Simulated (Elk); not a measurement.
# Cu (P6_3/mmc) in Elk: equation of state

How stiff is Cu in PBEsol, and what volume does it want? The cell is scaled to several volumes.

All numbers are computed with Elk 11.2.3 (patched build); they aren't measurements. Logs are shortened: lines on timing, memory, paths and dates and some standing lists are left out, and cuts for length are marked.

## 1. The crystal as given

It takes space group P6_3/mmc (No. 194, hexagonal). The conventional cell has a = 2.534 Å, b = 2.534 Å, c = 4.113 Å, α = 90.00°, β = 90.00°, γ = 120.00°. Cu (site symmetry -6m2) has 12 Cu at 2.52 to 2.53 Å as nearest neighbours.

This isn't the form of Cu at room conditions, which is fcc.

## 2. Equation of state, PBEsol, 10.75 Å³/atom (volume scaled by 0.94)

elk.in reads:

```
tasks
  0

xctype
  22

rgkmax
  10.0

gmaxvr
  20.0

lmaxapw
  10

lmaxo
  10

nrmtscf
  1.5

nxlo
  2

lorbcnd
  .true.

nempty
  8

epspot
  1e-06

epsengy
  1e-05

maxscl
  120

stype
  3

swidth
  0.001837466

tforce
  .true.

sppath
  './'

avec
  4.69099168436 0.00000000000 0.00000000000
  -2.34549584209 4.06251796753 0.00000000000
  0.00000000000 0.00000000000 7.61298358980

atoms
  1
  'Cu.in'
  2
  0.6666666667 0.3333333333 0.7500000000   0.000 0.000 0.000
  0.3333333333 0.6666666667 0.2500000000   0.000 0.000 0.000

ngridk
  12 12 7
```

Cu.in reads:

```
 'Cu'                                       : spsymb
 'copper'                                   : spname
  -29.0000                                  : spzn
   115837.2717                              : spmass
  0.371391E-06    2.2300    42.9740    500    : rminsp, rmt, rmaxsp, nrmt
  10                                        : nstsp
   1   0   1   2.00000  T                   : nsp, lsp, ksp, occsp, spcore
   2   0   1   2.00000  T
   2   1   1   2.00000  T
   2   1   2   4.00000  T
   3   0   1   2.00000  T
   3   1   1   2.00000  F
   3   1   2   4.00000  F
   3   2   2   4.00000  F
   3   2   3   6.00000  F
   4   0   1   1.00000  F
   1                                        : apword
    0.1500   0  F                           : apwe0, apwdm, apwve
   0                                        : nlx
   5                                        : nlorb
   0   2                                    : lorbl, lorbord
    0.1500   0  F                           : lorbe0, lorbdm, lorbve
    0.1500   1  F
   1   2                                    : lorbl, lorbord
    0.1500   0  F                           : lorbe0, lorbdm, lorbve
    0.1500   1  F
   2   2                                    : lorbl, lorbord
    0.1500   0  F                           : lorbe0, lorbdm, lorbve
    0.1500   1  F
   1   2                                    : lorbl, lorbord
    0.1500   0  F                           : lorbe0, lorbdm, lorbve
   -2.6152   0  T
   2   2                                    : lorbl, lorbord
    0.1500   0  F                           : lorbe0, lorbdm, lorbve
   -0.1918   0  T
```

Potentials or basis: APW+lo converged.

Command:

```bash
> OMP_NUM_THREADS=2 elk
```

INFO.OUT:

```text
┌─────────────────────────┐
│ Elk code version 11.2.3 │
└─────────────────────────┘

All units are atomic (Hartree, Bohr, etc.)

┌─────────────────────────────────────────────────┐
│ Ground-state run starting from atomic densities │
└─────────────────────────────────────────────────┘

Lattice vectors :
   4.690991684       0.000000000       0.000000000
  -2.345495842       4.062517968       0.000000000
   0.000000000       0.000000000       7.612983590

Reciprocal lattice vectors :
   1.339415145      0.7733116945      -0.000000000
   0.000000000       1.546623389       0.000000000
   0.000000000      -0.000000000      0.8253249509

Unit cell volume      :    145.0824402
Brillouin zone volume :    1.709719061

Muffin-tin inner radius fraction :   0.1000000000E-01

Nuclei treated as point charges

Species : 1 (Cu)
 parameters loaded from : Cu.in
 name : copper
 nuclear charge    :   -29.00000000
 electronic charge :    29.00000000
 atomic mass :    115837.2717
 muffin-tin radius :    2.230000000
 number of radial points in muffin-tin :    749
 inner part over the whole radius :   0.9811377055E-02
 number on inner part of muffin-tin    :    533
 approximate nuclear radius :   0.7406004541E-04
 number of mesh points to nuclear radius :    267
 atomic positions (lattice), magnetic fields (Cartesian) :
  1 :   0.16666667  0.33333333  0.25000000    0.00000000  0.00000000  0.00000000
  2 :  -0.16666667 -0.33333333 -0.25000000    0.00000000  0.00000000  0.00000000

Total number of atoms per unit cell :    2
Total muffin-tin volume :    92.90373925
 ratio of muffin-tin to unit cell volume :   0.6403513694

Spin treatment :
 spin-unpolarised

Number of Bravais lattice symmetries :   24
Number of crystal symmetries         :   24
Crystal has inversion symmetry
Real symmetric eigensolver will be used

k-point grid :     12    12     7
k-point offset :    0.000000000       0.000000000       0.000000000
k-point set is reduced with full crystal symmetry group
Total number of k-points :       76

Muffin-tin radius times maximum |G+k| :    10.00000000
 using average radius
Maximum |G+k| for APW functions       :    4.484304933
Maximum (1/2)|G+k|²                   :    10.05449536
Maximum |G| for potential and density :    20.00000000
Constant for pseudocharge density :   11
 order of it for each species :   18
 order of it for pair densities of each species (exact exchange by exxq0 0: 22) :   18
Radial integration step length :    1

G-vector grid sizes :     30    30    49
Number of G-vectors :    19579

Maximum angular momentum used for
 APW functions            :   10
 outer part of muffin-tin :   10
 inner part of muffin-tin :    2

Total nuclear charge    :   -58.00000000
Total core charge       :    24.00000000
Total valence charge    :    34.00000000
Total excess charge     :    0.000000000
Total electronic charge :    58.00000000

Effective Wigner radius, rₛ :   0.8421046837

Number of empty states         :     16
Total number of valence states :     34
Total number of core states    :     24

Conduction state local-orbitals added automatically
Third-order local-orbitals added for an l without core states : F
Total number of local-orbitals :    308

Exchange-correlation functional :     22     0     0
 PBEsol, Phys. Rev. Lett. 100, 136406 (2008)
 gradient requirement :    1
 generalised gradient approximation (GGA)

Smearing type :    3
[... 16 lines left out ...]

Energies :
 Fermi                       :     0.24464630019619
 sum of occupied eigenvalues :     -1892.3178968928
 electron kinetic            :      3346.9779108897
 core electron kinetic       :      2993.9587997182
 Coulomb                     :     -6523.2288229950
 Coulomb potential           :     -5088.9159908875
 nuclear-nuclear             :     -582.39802506951
 electron-nuclear            :     -6813.2279924407
 Madelung                    :     -3978.7708275512
 xc potential                :     -150.37981689504
 exchange                    :     -127.93344301509
 correlation                 :     -3.1920657605159
 electron entropic           :    -0.44744837749882E-03
 total energy                :     -3307.3768683292

Density of states at Fermi energy :    42.50428003
 (states/Hartree/unit cell)

Estimated indirect band gap :   0.4108189233E-03
 from k-point 15 to k-point 71
Estimated direct band gap   :   0.1967751318E-01
 at k-point 71

Charges :
 core                        :    24.00000000
 valence                     :    34.00000000
 interstitial                :    2.421970913
 muffin-tins (core leakage)
  species : 1 (Cu)
   atom 1                    :    27.78901454     (  0.4694457232E-03)
   atom 2                    :    27.78901454     (  0.4694457232E-03)
 total in muffin-tins        :    55.57802909
 total calculated charge     :    57.99906239
 total charge                :    58.00000000
 error                       :   0.9376060470E-03

┌─────────────────┐
│ Loop number : 2 │
└─────────────────┘

Energies :
 Fermi                       :     0.24301617808717
 sum of occupied eigenvalues :     -1892.5046281460
 electron kinetic            :      3348.0576030165
 core electron kinetic       :      2994.2571531164
 Coulomb                     :     -6523.9555222418
 Coulomb potential           :     -5088.5801618608
 nuclear-nuclear             :     -582.39802506951
 electron-nuclear            :     -6815.0146571492
 Madelung                    :     -3979.6654413114
 xc potential                :     -151.98206930167
 exchange                    :     -127.99578718355
 correlation                 :     -3.1924106269088
 electron entropic           :    -0.45112383224370E-03
 total energy                :     -3307.0865681596

Density of states at Fermi energy :    43.00622900
 (states/Hartree/unit cell)

Estimated indirect band gap :   0.8318466607E-03
 from k-point 15 to k-point 71
Estimated direct band gap   :   0.2012566770E-01
 at k-point 71

Charges :
 core                        :    24.00000000
 valence                     :    34.00000000
 interstitial                :    2.403469263
 muffin-tins (core leakage)
  species : 1 (Cu)
   atom 1                    :    27.79826537     (  0.4671706571E-03)
   atom 2                    :    27.79826537     (  0.4671706571E-03)
 total in muffin-tins        :    55.59653074
 total calculated charge     :    57.99906691
 total charge                :    58.00000000
 error                       :   0.9330868529E-03

RMS change in Kohn-Sham potential (target) :   0.3302460360     (  0.1000000000E-05)
Absolute change in total energy (target)   :   0.2903001696     (  0.1000000000E-04)

[... 15 loops left out; their totals and residuals stand in TOTENERGY.OUT and RMSDVS.OUT ...]

┌──────────────────┐
│ Loop number : 18 │
└──────────────────┘

Energies :
 Fermi                       :     0.32829428597393
 sum of occupied eigenvalues :     -1889.3633033144
 electron kinetic            :      3363.7795290775
 core electron kinetic       :      2994.0424357934
 Coulomb                     :     -6538.5765534137
 Coulomb potential           :     -5079.3314658550
 nuclear-nuclear             :     -582.39802506951
 electron-nuclear            :     -6853.3866911423
 Madelung                    :     -3998.9108204862
 xc potential                :     -173.81136653682
 exchange                    :     -129.39093390223
 correlation                 :     -3.2004822671427
 electron entropic           :    -0.28930838819993E-03
 total energy                :     -3307.3887298140

Density of states at Fermi energy :    26.38650303
 (states/Hartree/unit cell)

Estimated indirect band gap :   0.8302689553E-03
 from k-point 53 to k-point 7
Estimated direct band gap   :   0.2901293132E-01
 at k-point 64

Charges :
 core                        :    24.00000000
 valence                     :    34.00000000
 interstitial                :    1.961246533
 muffin-tins (core leakage)
  species : 1 (Cu)
   atom 1                    :    28.01937673     (  0.4182189303E-03)
   atom 2                    :    28.01937673     (  0.4182189303E-03)
 total in muffin-tins        :    56.03875347
 total calculated charge     :    57.99916443
 total charge                :    58.00000000
 error                       :   0.8355744030E-03

RMS change in Kohn-Sham potential (target) :   0.2232073925E-08 (  0.1000000000E-05)
Absolute change in total energy (target)   :   0.4029901447E-05 (  0.1000000000E-04)

Convergence targets achieved

┌──────────────────┐
│ Loop number : 19 │
└──────────────────┘

Energies :
 Fermi                       :     0.32829428649869
 sum of occupied eigenvalues :     -1889.3633032666
 electron kinetic            :      3363.7795291321
 core electron kinetic       :      2994.0424357855
 Coulomb                     :     -6538.5765534583
 Coulomb potential           :     -5079.3314658764
 nuclear-nuclear             :     -582.39802506951
 electron-nuclear            :     -6853.3866912137
 Madelung                    :     -3998.9108205201
 xc potential                :     -173.81136652241
 exchange                    :     -129.39093390369
 correlation                 :     -3.2004822671097
 electron entropic           :    -0.28930838821996E-03
 total energy                :     -3307.3887298053

Density of states at Fermi energy :    26.38650306
 (states/Hartree/unit cell)

Estimated indirect band gap :   0.8302690191E-03
 from k-point 53 to k-point 7
Estimated direct band gap   :   0.2901293134E-01
 at k-point 64

Charges :
 core                        :    24.00000000
 valence                     :    34.00000000
 interstitial                :    1.961246533
 muffin-tins (core leakage)
  species : 1 (Cu)
   atom 1                    :    28.01937673     (  0.4182189305E-03)
   atom 2                    :    28.01937673     (  0.4182189305E-03)
 total in muffin-tins        :    56.03875347
 total calculated charge     :    57.99916443
 total charge                :    58.00000000
 error                       :   0.8355744034E-03

┌──────────────────────────────┐
│ Self-consistent loop stopped │
└──────────────────────────────┘

Warning : core states of species 1 leak from the muffin-tin :   0.4182189305E-03

Wrote STATE.OUT

Warning : forces can be off the total's slope at a low rgkmax or by a GGA

Forces :
 species :    1 (Cu)
  atom :    1
   Hellmann-Feynman          :     0.00000000   -0.00000000    0.00000000
   IBS                       :    -0.00000000    0.00000000   -0.00000000
   total force               :    -0.00000000   -0.00000000    0.00000000
   total magnitude           :     0.00000000
  atom :    2
   Hellmann-Feynman          :     0.00000000    0.00000000   -0.00000000
   IBS                       :    -0.00000000   -0.00000000    0.00000000
   total force               :     0.00000000    0.00000000    0.00000000
   total magnitude           :     0.00000000
```

Wall time 93 s (2 threads of Arm Neoverse V2, shared host); peak memory 0.18 GiB.

What came out:

| Item | Value |
| --- | --- |
| Free energy | -89998.6322 eV |
| Band gap on the k mesh | none (metal or under the smearing width) |
| Density of states at the Fermi level | 0.97 states/eV per cell |

Caveat: some core charge leaks from the spheres.

## 3. Equation of state, PBEsol, 10.98 Å³/atom (volume scaled by 0.96)

Changes to elk.in since step 2:

```diff
@@ -52,5 +52,5 @@
 avec
-  4.69099168436 0.00000000000 0.00000000000
-  -2.34549584209 4.06251796753 0.00000000000
-  0.00000000000 0.00000000000 7.61298358980
+  4.72402792542 0.00000000000 0.00000000000
+  -2.36201396271 4.09112819164 0.00000000000
+  0.00000000000 0.00000000000 7.66659791675
```

Cu.in is that of step 2.

Potentials or basis: APW+lo converged.

Command:

```bash
> OMP_NUM_THREADS=2 elk
```

It took 92 s on 2 threads of Arm Neoverse V2, shared host; peak memory 0.18 GiB.

Results (log left out):

```yaml
Free_energy: -89998.6544 eV
Band_gap_on_the_k_mesh: none (metal or under the smearing width)
Density_of_states_at_the_Fermi_level: 0.99 states/eV per cell
```

Caveat: some core charge leaks from the spheres.

## 4. Equation of state, PBEsol, 11.21 Å³/atom (volume scaled by 0.98)

Changes to elk.in since step 3:

```diff
@@ -52,5 +52,5 @@
 avec
-  4.72402792542 0.00000000000 0.00000000000
-  -2.36201396271 4.09112819164 0.00000000000
-  0.00000000000 0.00000000000 7.66659791675
+  4.75660845788 0.00000000000 0.00000000000
+  -2.37830422904 4.11934376044 0.00000000000
+  0.00000000000 0.00000000000 7.71947267670
```

Cu.in is that of step 3.

Command:

```bash
> OMP_NUM_THREADS=2 elk
```

Wall time 94 s (2 threads of Arm Neoverse V2, shared host); peak memory 0.18 GiB.

Results (log left out):

| Property | Result |
| --- | --- |
| Free energy | -89998.6651 eV |
| Band gap on the k mesh | none (metal or under the smearing width) |
| Density of states at the Fermi level | 1.00 states/eV per cell |

Caveat: some core charge leaks from the spheres.

## 5. Equation of state, PBEsol, 11.66 Å³/atom (volume scaled by 1.02)

Changes to elk.in since step 4:

```diff
@@ -52,5 +52,5 @@
 avec
-  4.75660845788 0.00000000000 0.00000000000
-  -2.37830422904 4.11934376044 0.00000000000
-  0.00000000000 0.00000000000 7.71947267670
+  4.82046317083 0.00000000000 0.00000000000
+  -2.41023158541 4.17464356398 0.00000000000
+  0.00000000000 0.00000000000 7.82310212535
```

Cu.in is that of step 4.

Command:

```bash
> OMP_NUM_THREADS=2 elk
```

Wall time 98 s (2 threads of Arm Neoverse V2, shared host); peak memory 0.18 GiB.

It converged, with:

```
Free energy                          : -89998.6569 eV
Band gap on the k mesh               : none (metal or under the smearing width)
Density of states at the Fermi level : 1.02 states/eV per cell
```

Caveat: some core charge leaks from the spheres.

## 6. Equation of state, PBEsol, 11.89 Å³/atom (volume scaled by 1.04)

Changes to elk.in since step 5:

```diff
@@ -52,5 +52,5 @@
 avec
-  4.82046317083 0.00000000000 0.00000000000
-  -2.41023158541 4.17464356398 0.00000000000
-  0.00000000000 0.00000000000 7.82310212535
+  4.85176575692 0.00000000000 0.00000000000
+  -2.42588287846 4.20175239880 0.00000000000
+  0.00000000000 0.00000000000 7.87390291315
```

Cu.in is that of step 5.

Potentials or basis: APW+lo converged.

Command:

```bash
> OMP_NUM_THREADS=2 elk
```

It took 99 s on 2 threads of Arm Neoverse V2, shared host; peak memory 0.19 GiB.

Results (log left out):

* Free energy: -89998.6403 eV
* Band gap on the k mesh: none (metal or under the smearing width)
* Density of states at the Fermi level: 1.04 states/eV per cell

Caveat: some core charge leaks from the spheres.

## 7. Equation of state, PBEsol, 12.12 Å³/atom (volume scaled by 1.06)

Changes to elk.in since step 6:

```diff
@@ -52,5 +52,5 @@
 avec
-  4.85176575692 0.00000000000 0.00000000000
-  -2.42588287846 4.20175239880 0.00000000000
-  0.00000000000 0.00000000000 7.87390291315
+  4.88266955675 0.00000000000 0.00000000000
+  -2.44133477837 4.22851587445 0.00000000000
+  0.00000000000 0.00000000000 7.92405651321
```

Cu.in is that of step 6.

Command:

```bash
> OMP_NUM_THREADS=2 elk
```

Wall time 100 s (2 threads of Arm Neoverse V2, shared host); peak memory 0.19 GiB.

Results (log left out):

```
Free energy                          : -89998.6165 eV
Band gap on the k mesh               : none (metal or under the smearing width)
Density of states at the Fermi level : 1.06 states/eV per cell
```

Caveat: some core charge leaks from the spheres.

## 8. Equation of state, PBEsol

Potentials or basis: APW+lo converged.

This step only gathers the single runs of the series.

What came out:

```
Equilibrium volume                        : 11.33 Å³/atom
Bulk modulus at fixed shape and positions : 166 GPa
Pressure derivative of the bulk modulus   : 5.0
```

Energy against volume, from the lowest point:
| volume (Å³/atom) | energy (meV/atom) |
| --- | --- |
| 10.749 | 16.66 |
| 10.978 | 5.55 |
| 11.207 | 0.22 |
| 11.436 | 0.00 |
| 11.664 | 4.30 |
| 11.893 | 12.62 |
| 12.122 | 24.49 |

Caveat: the cell was scaled at fixed shape and fractional positions, which overstates the stiffness of a crystal with free parameters, most of all of layers and chains.
